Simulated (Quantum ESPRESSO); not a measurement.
Crystal: TlBr.

```xyz
2
Lattice="3.9800 0.0000 0.0000 0.0000 3.9800 0.0000 0.0000 0.0000 3.9800" Properties=species:S:1:pos:R:3 pbc="T T T"
Tl    0.0000    0.0000    0.0000
Br    1.9900    1.9900    1.9900
```

Base run:

* Program: Quantum ESPRESSO 7.5
* Functional: PBEsol
* Potentials or basis: PseudoDojo 0.4.1 SR PBEsol standard
* Cutoff: 844 eV
* Density cutoff: 3374 eV
* k mesh: 6 × 6 × 6, shifted
* Occupations: fermi-dirac, width 0.05 eV
* Spin: no spin polarisation

Its results: pressure -1.2 GPa; electronic dielectric tensor (diagonal) 6.20.

Task: The run is repeated on the same cell with these changes: functional from PBEsol to BLYP; potentials or basis from PseudoDojo 0.4.1 SR PBEsol standard to PseudoDojo 0.4.1 SR PBE standard. What comes out?

Result: Pressure 3.6 GPa; electronic dielectric tensor (diagonal) 5.79.

Caveats: the potentials were made for another functional, which shifts forces and pressure (some runs); the cell is more than 3 GPa from zero pressure, which shifts response properties (some runs).

Of two timed runs behind this (inputs of 2 atoms), the shorter took 2.5 min of wall time and the longer 2.6 min, on one thread of Intel Xeon at 2.5 GHz (Skylake/Cascade Lake). The hosts were shared with other jobs.
